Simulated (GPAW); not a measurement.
Runs of GPAW 26.7.0 on HfS2. The structure is trigonal, space group P-3m1 (No. 164). The conventional cell has a = 3.640 Å, b = 3.640 Å, c = 6.056 Å, α = 90.00°, β = 90.00°, γ = 120.00°. Hf (site symmetry -3m) is surrounded by 6 S at 2.54 Å. Around S (site symmetry 3m) lie 3 Hf at 2.54 Å. The cell is a database's computed one.

```tsv
task	level	potentials or basis	spin	cell	k mesh	cutoff (eV)	maxiter	optimizer	fmax	max steps	band path	mesh quality	gap on the mesh (eV)	pressure (GPa)	relaxed volume (Å³/atom)	largest force (eV/Å)
relaxation of cell and atoms	MS2	GPAW PAW data sets (gpaw-data 1.2.1), pw	off	relaxed	6 × 6 × 3	600	150	LBFGS	0.02 eV/Å	40	-	not flagged	1.50	0.1	(d)	0.01
band structure	vdW-DF-cx	GPAW PAW data sets (gpaw-data 1.2.1), pw	SOC, no magnetisation	as given	6 × 6 × 3	600	150	-	-	-	GMKGALHA,LM,KH	not flagged	1.14	-	-	0.27
single point	PBEsol0	GPAW PAW data sets (gpaw-data 1.2.1), pw	off	as given	4 × 4 × 2	450	60	-	-	-	-	coarse	2.64	-	-	0.13
relaxation of cell and atoms	PBEsol+D3	PAW data sets generated in the run's folder for this functional, pw	off	relaxed	6 × 6 × 3	600	150	LBFGS	0.05 eV/Å	60	-	not flagged	(b)	0.0	(c)	-
band structure	PBE	GPAW PAW data sets (gpaw-data 1.2.1), newer versions, pw	off	as given	6 × 6 × 3	600	150	-	-	-	GMKGALHA,LM,KH	not flagged	(a)	2.1	-	0.23
```

Alike in all rows: smearing fermi-dirac 0.05 eV.

**Question.** Estimate the missing entries.

**Answer.** (a) 1.28; (b) 0.70; (c) 20.92; (d) 23.81.

Caveats: some runs use coarse meshes; spin-orbit coupling is left out, which moves the levels of the heavy elements (some runs); the PAW data sets were made with another functional, which shifts forces and pressure a little (some runs); the real-space grid changes only in steps as the cell moves (some runs); an odd mesh through Γ misses points on the zone boundary, where band edges often lie (some runs); spin-orbit coupling was added after a scalar SCF, so levels and gaps hold it while energy, forces, pressure and moments don't (some runs); this program's spin-orbit splittings come out too wide for heavy elements (some runs); exact exchange converges slowly with the k mesh, and this mesh is small (some runs).

A k mesh can miss the band edges, and rows without SOC leave out spin-orbit coupling on Hf.

Wall-clock times with 3 atoms in the input: PBE band structure, 37 s; vdW-DF-cx band structure, 44 s; PBEsol+D3 cell relaxation, 1.8 min; MS2 cell relaxation, 14 min; PBEsol0 single point, 22 min. They ran on one thread of AMD EPYC 9R14 (Zen 4) or Arm Neoverse V2. Each time covers all that its run computed. The hosts were shared, so the times are rough.
